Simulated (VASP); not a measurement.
Wanted: the native input for a VASP 6.6.1 run.

* Task: relaxation of cell and atoms
* Functional: BEEF-vdW
* Potentials or basis: VASP PAW PBE potentials, release 64 (Nb_sv, C_s)
* Cutoff: 480 eV
* k mesh: 10 × 10 × 10
* Occupations: gaussian, width 0.01 eV
* Spin: no spin polarisation
* Further INCAR settings: ALGO = Normal; EDIFF = 1e-07; IBRION = 2; EDIFFG = -0.01; NSW = 40; ISIF = 3

The structure of NbC (Niobocarbide) lies in POSCAR:

```
NbC
3.1601
    0.000000000000      0.707113698934      0.707113698934
    0.707113698934      0.000000000000      0.707113698934
    0.707113698934      0.707113698934      0.000000000000
Nb C
1 1
Direct
    0.0000000000      0.0000000000      0.0000000000
    0.5000000000      0.5000000000      0.5000000000
```

One way to write it, as run:

INCAR

```
PREC = Accurate ; ENCUT = 480
EDIFF = 1E-7 ; ISMEAR = 0
SIGMA = 0.01 ; LREAL = False
LASPH = True ; NELM = 80
ALGO = Normal ; ISIF = 3
LWAVE = False ; LCHARG = False
GGA = BF ; LUSE_VDW = True
ZAB_VDW = -1.8867 ; IBRION = 2
NSW = 40 ; EDIFFG = -0.01
```

KPOINTS

```
Automatic mesh
0
Gamma
  10 10 10
```

Potentials or basis: VASP PAW PBE potentials, release 64 (Nb_sv, C_s).

Launch:

```console
$ cat potpaw_PBE.64/Nb_sv/POTCAR potpaw_PBE.64/C_s/POTCAR > POTCAR
$ mpirun -np 1 vasp_std > vasp.out
```

Results of the run:

```json
{
 "Relaxed volume": "11.27 Å³/atom",
 "Relaxed cell": "a = 3.170 Å, b = 3.170 Å, c = 3.170 Å, α = 60.00°, β = 60.00°, γ = 60.00°",
 "Space group after relaxing (to 0.05 Å)": "Fm-3m (No. 225)",
 "Energy gained by relaxing": "1.0 meV/atom",
 "Ionic steps": "3",
 "Pressure after relaxing": "0.0 GPa",
 "Band gap on the k mesh": "none (metal or under the smearing width)"
}
```

Caveat: the PAW data sets were made with another functional, which shifts forces and pressure a little.

Run time: 110 s on 1 thread of Intel(R) Xeon(R) Platinum 8259CL CPU @ 2.50GHz (Skylake/Cascade Lake), with other jobs on the host, peak memory 0.27 GiB.
